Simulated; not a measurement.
FeO2:

```xyz
3
Lattice="1.4959 0.8636 4.9211 -1.4959 0.8636 4.9211 0.0000 -1.7273 4.9211" Properties=species:S:1:pos:R:3 pbc="T T T"
Fe    0.0000    0.0000    7.3817
O     0.0000    0.0000    3.4264
O     0.0000    0.0000   11.3371
```

The cell comes from a database or a generator and needn't be the stable form of this composition.

Program: an electronic-structure code. Alike in all runs: task projected density of states; potentials or basis built-in PAW; spin collinear, ferromagnetic start; cell as given; k mesh 10 × 10 × 10; cutoff (eV) 420; smearing fermi-dirac 0.05 eV.

Order these runs on this cell by their pressure, lowest first.
A. level PBEsol+U; U Fe d U = 6 eV; hubbard projectors ortho-atomic (the default); double counting fll (the default)
B. level PBEsol+U; U Fe d U = 8 eV; hubbard projectors ortho-atomic (the default); double counting fll (the default)
C. level PBEsol
D. level PBEsol+U; U Fe d U = 3 eV; hubbard projectors ortho-atomic (the default); double counting fll (the default)
E. level PBEsol+U; U Fe d U = 4 eV; hubbard projectors ortho-atomic (the default); double counting fll (the default)

C (-24.6 GPa), D (-7.4 GPa), E (-5.9 GPa), A (-2.7 GPa), B (0.3 GPa).

Caveats: a cell with one magnetic atom can't hold antiferromagnetic order, which such compounds often take; the PAW data sets come from PBE, with cores solved anew for the run's functional, which leaves a small shift of forces and pressure; the magnetic or orbital state may not be the lowest (some runs); semilocal functionals often make such compounds metallic where correlation or magnetic order opens a gap, which also shifts bond lengths (some runs); forces of over 1 eV/Å show positions far from the minimum, so gaps and moduli don't describe the material at rest (some runs).

Cost: 5 timed runs behind this (inputs of 3 atoms) took 16 s to 2.6 min of wall time each (median 20 s), on 2 threads of Arm Neoverse V2. Launch command: `dft run input.yaml --threads 2 --pin off --max-ram 5632MiB --backend cpu --events-out ev --progress --plain --runs-dir out`. The hosts were shared, so the times are rough. The program was a development build.
